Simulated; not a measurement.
A series in volume scale on GdZn

All results are calculated. Periodic Kohn-Sham DFT of a crystal at fixed atoms, scaled to volume_scale times the given cell; pressure positive in compression, energy less spherical unpolarised free atoms, largest_vzz the field gradient of largest size among the nuclei.

The cell before it is scaled or strained (space group Pm-3m, No. 221):
```
GdZn
1.0
      3.6180     0.0000     0.0000
      0.0000     3.6180     0.0000
      0.0000     0.0000     3.6180
Gd Zn
1 1
Direct
  0.00000 0.00000 0.00000
  0.50000 0.50000 0.50000
```

Settings of every row: method frozen-core PAW; functional PBE; relativity scalar; k mesh 10x10x10; filling fermi-dirac; smearing width 0.05 eV; wave cutoff 420 eV; paw set soft_2.

Atom:
```
element  start moment (bohr magneton)
     Gd                             7
     Zn                             0
```

Limits: no spin-orbit coupling on heavy atoms; open f shell, the state may not be the lowest; with one magnetic atom in the cell only parallel moments are possible.

```
row  volume scale  V (Å³/atom)  pressure (GPa)  cell moment (bohr magneton)
  1          0.96       22.732           1.827                        7.524
  2          0.98       23.206           0.604                        7.522
  3             1        23.68               ?                            ?
  4          1.02       24.153          -1.488                        7.517
  5          1.04       24.627          -2.381                        7.513
```

Question: what pressure should row 3 give?

Worked fit of pressure. Take u = (V_r/V)^(2/3) − 1 with V_r = 23.679 Å³ an atom, which is twice the finite (Eulerian) strain; such expansions in the strain, on which the Birch-Murnaghan equation of state is built, carry the rest volume and the bulk modulus. The shown rows have u = 0.02758, 0.01354, -0.01313, -0.02583. Least squares give pressure = −0.4954 + 78.406 × u + 209.9 × u² GPa; a straight line predicts inner rows, each left out in turn, worse (root mean square 0.086 against 0.0017 GPa). The rows lie off it by 0.000, -0.001, 0.001, 0.000. The withheld row has u = -3e-05, so the fit gives −0.4954 + 78.406 × (-3e-05) + 209.9 × (-3e-05)² = -0.498 GPa.

The calculation gave -0.497 GPa. The fit lies 0.001 GPa (0.024 % of the column's range) below it, one unit of the last digit.

The other values of row 3: cell moment 7.52 bohr magneton.

Time and hardware: 5 timed runs behind this (inputs of 2 atoms) took 12 to 29 s of wall time each (median 15 s), on one thread of Arm Neoverse V1. Launch command: `dft run input.yaml --threads 1 --pin off --max-ram 3072MiB --backend cpu --events-out ev --progress --plain --runs-dir out`. The hosts were shared, and the program was a development build.
